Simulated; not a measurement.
**LiPb: straining the crystal, equal strain of all cell vectors**

An exercise on one series of results from a longer session: the logs are not shown, and one member is left open.

Program: an electronic-structure code. Level of theory: DFT PBEsol, scalar-relativistic, plane waves, PAW. These are calculated values, not measurements.

1 further run of the same task is left out (set aside as unsound or not needed).

**Starting point**

Symmetry: Pm-3m, No. 221, cubic system. The conventional cell has a = 3.515 Å, b = 3.515 Å, c = 3.515 Å, α = 90.00°, β = 90.00°, γ = 90.00°. Li (site symmetry m-3m) is surrounded by 8 Pb at 3.04 Å. Around Pb (site symmetry m-3m) lie 8 Li at 3.04 Å.

Structure file:

```
CELL_PARAMETERS angstrom
3.51509 0.00000 0.00000
0.00000 3.51509 0.00000
0.00000 0.00000 3.51509
ATOMIC_POSITIONS crystal
Li 0.50000 0.50000 0.50000
Pb 0.00000 0.00000 0.00000
```

It is the result of an earlier relaxation at this level (volume 21.72 Å³/atom; gap on the mesh: none (metal)).

The unstrained cell comes from an earlier run at this level (2 atoms, E(σ→0) -11958.5325 eV, gap none (metal)).

Set-up of the first run:

input.yaml

```yaml
crystal:
  lattice:
    - [3.4623684614, 0.0, 0.0]
    - [0.0, 3.4623684614, 0.0]
    - [0.0, 0.0, 3.4623684614]
  atoms:
    - { symbol: Li, position: [0.5, 0.5, 0.5] }
    - { symbol: Pb, position: [0.0, 0.0, 0.0] }
basis:
  ecutwfc: 420
kpoints:
  mp_grid: { grid: [14, 14, 14] }
hamiltonian:
  xc: pbesol
scf:
  occupations: { method: gaussian, width: 0.1 }
output:
  forces: true
  stress: true
  eigenvalues: true
  write_density: true
  write_potential: true
  elf: true
  volumetric_format: npy
```

Launch:

```
$ dft run input.yaml --threads 1 --pin off --max-ram 2560MiB --backend cpu --events-out ev --progress --plain --runs-dir out
```

Among the steps run: At -1.5 %; Strain +1.5 %; The cell strained by -3.0 %; At +3.0 %; The cell strained by -4.5 %; The cell strained by +4.5 %.

One of the session's tables, all rows but one given; the rest of the session is left out.

Lengths are those of the vectors of the cell that was run; stresses in GPa:

```
strain (%)  ΔE (meV/atom)  a (Å)  b (Å)  c (Å)
      -4.5           50.0  3.357  3.357  3.357
      -3.0           20.8  3.410  3.410  3.410
      -1.5            4.7  3.462  3.462  3.462
      +0.0            0.0  3.515  3.515  3.515
      +1.5            5.1  3.568  3.568  3.568
      +3.0              ?      ?      ?      ?
      +4.5           39.6  3.673  3.673  3.673
```

**Question.** Estimate the row for strain (%) = +3.0.

Worked estimate for «ΔE (meV/atom)». A straight line through the neighbours (1.5, 5.1) and (4.5, 39.6) gives 5.1 + (39.6 − 5.1) × (3.0 − 1.5) / (4.5 − 1.5) = 22.4; a parabola fitted to 3 rows on both sides gives 18.3.

**Answer.** ΔE (meV/atom): 18.7; a (Å): 3.621; b (Å): 3.621; c (Å): 3.621. In «ΔE (meV/atom)» the line misses by +3.7 and the parabola by -0.4.

ΔE is over the unstrained cell. Stress in GPa, positive in compression, on the Cartesian axes of the input. 

Cost: 7 of the runs behind this (PBEsol single point; inputs of 2 atoms) took 3.8 to 5.4 s of wall time each (median 5.1 s), on one thread of Arm Neoverse V1. The hosts were shared, and the program was a development build.
